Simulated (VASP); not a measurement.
# GaSb: relaxation with set parts of the cell free, by functional and free to move

GaSb, P1 (no. 1), 8 atoms in the cell.

| Functional | Free to move | Volume (Å³/atom) | Pressure in a fresh run at the final cell (GPa) | Pressure printed at the end of the relaxation (GPa) | Ionic steps, all stages | Electronic steps, all stages |
|---|---|---|---|---|---|---|
| SCAN | atoms | 29.088 | -0.69 | -0.69 | 22 | 200 |
| SCAN | atoms, shape and volume | 28.722 | 0.01 | 0.00 | 18 | 236 |
| SCAN | atoms and shape at fixed volume | 29.088 | -0.62 | -0.62 | 22 | 222 |
| PBE | atoms | 29.088 | 1.65 | 1.65 | 21 | 128 |
| PBE | atoms, shape and volume | 30.089 | -0.01 | -0.01 | 25 | 171 |
| PBE | atoms and shape at fixed volume | 29.088 | 1.65 | 1.65 | 28 | 180 |
| PBE | shape alone | 29.088 | 1.72 | 1.71 | 11 | 84 |
| PBE | shape and volume | 30.119 | 0.00 | 0.00 | 13 | 101 |
| PBE | volume alone | 30.130 | 0.00 | -0.02 | 11 | 88 |
| PBE | atoms and volume | 30.087 | -0.01 | -0.03 | 25 | 167 |
| PBE | atoms and the z components of the lattice | 29.765 | 0.49 | 0.49 | 21 | 144 |
| PBE | atoms and the x and y components of the lattice | 29.957 | 0.21 | 0.21 | 22 | 153 |
| PBE | atoms and the y and z components of the lattice | 29.965 | 0.18 | 0.16 | 25 | 163 |

Limits: the start was distorted on purpose (random strain, atoms moved at random), so the space group given is the start's and not the crystal's.

## Input of the first row

INCAR.step1:
```
ALGO     = Normal         # electronic algorithm
EDIFF    = 1E-6           # SCF threshold, eV
EDIFFG   = -0.01          # ionic threshold
ENCUT    = 400            # plane-wave cutoff, eV
IBRION   = 2              # ionic algorithm
ISIF     = 2              # what is computed and relaxed
ISMEAR   = 0              # smearing method
ISYM     = 0            
KPAR     = 4            
LASPH    = True           # aspherical terms in the spheres
LCHARG   = False          # write CHGCAR
LMIXTAU  = True         
LREAL    = False          # projectors in reciprocal space
LWAVE    = False          # write WAVECAR
METAGGA  = SCAN           # meta-GGA
NELM     = 100            # most SCF steps
NSW      = 60             # ionic steps
POTIM    = 0.5            # step
PREC     = Accurate       # precision mode
SIGMA    = 0.05           # smearing width, eV
```

INCAR.step3, as INCAR.step1 but for:
```
- EDIFFG = -0.01
- IBRION = 2
- NSW = 60
- POTIM = 0.5
+ NSW = 0
```

KPOINTS:
```
k-points
0
Gamma
  3 3 3
```

POSCAR.step1:
```
GaSb
1.0
    6.1391430000     -0.0147300000     -0.0063170000
   -0.0147300000      6.1733900000      0.0314310000
   -0.0063170000      0.0314310000      6.1403050000
Sb Ga
4 4
Direct
    0.2548700000      0.2531360000      0.2506750000
    0.2424220000      0.7537680000      0.7515500000
    0.7482070000      0.2513200000      0.7509330000
    0.7544810000      0.7471470000      0.2523080000
   -0.0032990000     -0.0042970000     -0.0054600000
    0.0067820000      0.4972330000      0.4959720000
    0.4963580000     -0.0050090000      0.4982420000
    0.5001800000      0.5067020000      0.0057800000
```

POSCAR.step3:
```
GaSb
1.0
    6.1391430000     -0.0147300000     -0.0063170000
   -0.0147300000      6.1733900000      0.0314310000
   -0.0063170000      0.0314310000      6.1403050000
Sb Ga
4 4
Direct
    0.2493373867      0.2503327945      0.2498158354
    0.2491861352      0.7504225431      0.7502686966
    0.7492539720      0.2495559571      0.7503857797
    0.7492497654      0.7494700838      0.2508256281
    0.0003009424      0.9997418573      0.0001894820
    0.0010149957      0.4995831936      0.5001892144
    0.5006367966      0.0002966865      0.4992081427
    0.5010210059      0.5005968841      0.9991172211
```

Commands (each step's output is kept before the next begins):
```
cat potpaw_PBE.64/Sb/POTCAR potpaw_PBE.64/Ga_d/POTCAR > POTCAR
cp INCAR.step1 INCAR
cp POSCAR.step1 POSCAR
mpirun -np 4 vasp_std > vasp.out
cp CONTCAR POSCAR
mpirun -np 4 vasp_std > vasp.out
cp CONTCAR POSCAR
cp INCAR.step3 INCAR
cp POSCAR.step3 POSCAR
mpirun -np 4 vasp_std > vasp.out
```

Changes of the last row against the first:
```
(step 1)
- METAGGA = SCAN
- LMIXTAU = True
- NSW = 60
- ISIF = 2
+ NSW = 80
+ ISIF = 3
+ LATTICE_CONSTRAINTS = .FALSE. .TRUE. .TRUE.
(step 2)
- METAGGA = SCAN
- LMIXTAU = True
- NSW = 60
- ISIF = 2
+ NSW = 80
+ ISIF = 3
+ LATTICE_CONSTRAINTS = .FALSE. .TRUE. .TRUE.
(step 3)
- METAGGA = SCAN
- LMIXTAU = True
```

VASP 6.6.1 took 716 s on 4 cores (Intel Xeon 6975P-C (Granite Rapids)), a shared host.
